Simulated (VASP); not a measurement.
Input of a VASP 6.6.1 run:

INCAR

```
  ALGO = Normal
  EDIFF = 1E-7
  ENCUT = 520
  GGA = PE
  ISIF = 2
  ISMEAR = 0
  LASPH = T
  LCHARG = F
  LREAL = F
  LWAVE = F
  NBANDS = 16
  NELM = 60
  PREC = Accurate
  SIGMA = 0.027000000000000003
```

KPOINTS

```
k-points
0
Gamma
  8 8 8
```

Contents of POSCAR:

```
HgS
1.0
    0.0000000000      2.9258500000      2.9258500000
    2.9258500000      0.0000000000      2.9258500000
    2.9258500000      2.9258500000      0.0000000000
Hg S
1 1
Direct
    0.0000000000      0.0000000000      0.0000000000
    0.7500000000      0.7500000000      0.7500000000
```

Potentials or basis: VASP PAW PBE potentials, release 64 (Hg, S).

Command:

```sh
$ cat potpaw_PBE.64/Hg/POTCAR potpaw_PBE.64/S/POTCAR > POTCAR
$ mpirun -np 1 vasp_std > vasp.out
```

Question: Predict the band gap on the k mesh.

Answer: None (metal or under the smearing width).

Question: What does it give for the pressure?

Answer: 4.6 GPa.

Spin-orbit coupling is left out, which matters for the levels of Hg.

The PBE single point behind this (2 atoms in its input) took 16 s of wall time on one MPI rank of Intel Xeon Platinum 8488C (Sapphire Rapids). The host was shared with other jobs.
